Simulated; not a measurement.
Charge transition levels of the Nb on the W site in WSe2, term by term

Method: DFT PBE+D3(BJ), scalar-relativistic, plane waves, PAW. Run with 420 eV cutoff, 3×3×2 k-mesh, shifted by half a step, Gaussian smearing of 0.01 eV, collinear spin in charge 0 alone.

Host crystal, relaxed:

```yaml
crystal:
  lattice:
    - [3.27904, 0.00000, 0.00000]
    - [-1.63952, 2.83973, 0.00000]
    - [0.00000, 0.00000, 12.79283]
  atoms:
    - { symbol: W, position: [0.66667, 0.33333, 0.25002] }
    - { symbol: W, position: [0.33333, 0.66667, 0.74998] }
    - { symbol: Se, position: [0.33333, 0.66667, 0.38168] }
    - { symbol: Se, position: [0.66667, 0.33333, 0.88164] }
    - { symbol: Se, position: [0.33333, 0.66667, 0.11836] }
    - { symbol: Se, position: [0.66667, 0.33333, 0.61832] }
```

The Nb on the W site was set at (0.667, 0.333, 0.250) of the host cell, in a supercell of 24 sites (476 Å³), relaxed at fixed cell in each charge q, from a start with the atoms near it displaced at random. The host's Kohn–Sham gap is 0.87 eV and its static dielectric constant 13.2 (mean). For each charge: the supercell's free energy over the neutral one with q electrons exchanged at the valence band top, F(q) − F(0) + qE_v; the image-charge term; and the term that aligns the potential far from the defect with the host's.

Spin-orbit coupling is left out, which matters for the bands and energies of heavy elements.

```tsv
q	F(q) − F(0) + qE_v (eV)	image charge (eV)	alignment (eV)
+1	0.541	0.091	-0.259
0	0.000	0.000	0.000
-1	-0.153	0.091	0.082
```

Problem. Add the terms and find the levels between neighbouring charges, ε(q/q′) = [A(q′) − A(q)]/(q − q′), with and without the two corrections.

Solution. A(q): 0.373 eV for +1, 0.000 eV for 0, 0.021 eV for -1.
```
 level corrected (eV over E_v) uncorrected (eV)
(+1/0)                    -0.37             -0.54
(0/-1)                     0.02             -0.15
```

As a check, a point charge in a simple cubic cell of this volume has q²αe²/(2εL) = 0.197 q² eV (e² = 14.40 eV Å, α = 2.837, L = 7.81 Å); the shape of the real cell and the anisotropy of ε can change it somewhat. The term grows as q², so it pushes donor levels down and acceptor levels up. The program doubts the alignment for q = +1, -1, so levels beside it are uncertain by about that term.

Problem. Which of these charges is lowest with the Fermi level at the valence band top, at mid-gap and at the conduction band bottom?

Solution. The line A(q) + qE_F that lies lowest gives the charge: 0 at E_F = 0.00 eV, -1 at E_F = 0.44 eV, -1 at E_F = 0.87 eV. (+1/0) falls outside this Kohn–Sham gap, so the change of charge isn't reached within it; the real gap is usually wider and may hold a localised level, while a level that comes from a carrier in the host's bands only marks the band edge and moves with it. In charge +1, 0 the cell has partly filled levels, from a carrier spread over the host's bands, a defect level that the small cell broadens into a band, or a degenerate defect level, so the levels beside it are doubtful. In charge +1 the extra carrier may sit in the host's bands, sampled away from their edge; a term of -0.37 eV would put the level beside it at that edge (it also undoes corrections that don't apply to a spread carrier) and isn't included above. Without the alignment that the program doubts, the level (0/-1) would lie at -0.06 eV, outside the gap, so these runs don't decide whether the defect changes charge there. Charges beyond those computed could lie lower near the band edges.

Problem. The neutral defect forms at -0.79 eV with atoms taken from and returned to the elements. What are the formation energies at those three Fermi levels, and what share of sites would hold the defect at 1200 K with E_F at mid-gap, if the host still stood at that temperature?

Solution. E_f = E_f(0) + A(q) + qE_F = -0.79, -1.20, -1.64 eV. With E_f this low the dilute formula fails: the defect would form in large numbers and pin the Fermi level, or these chemical potentials lie outside the host's range of stability. Both elements stand at their elemental potentials, a limit that the host or competing compounds often put out of reach. The small cell and the narrow Kohn–Sham gap leave errors of tenths of an eV or more.

Wall time of the runs with 24 atoms in the input, where recorded: PBE+D3(BJ) single point, 4.4 s on 4 threads of Intel Xeon 6975P-C (Granite Rapids); PBE+D3(BJ) relaxation (3 runs), 2.9 to 20 min each on 4 threads of Arm Neoverse V2. Launch command: `dft run input.yaml --threads 4 --pin off --max-ram 10240MiB --backend cpu --events-out ev --progress --plain --runs-dir out`. This isn't a like-for-like benchmark. The machines were shared, and the program was a development build.
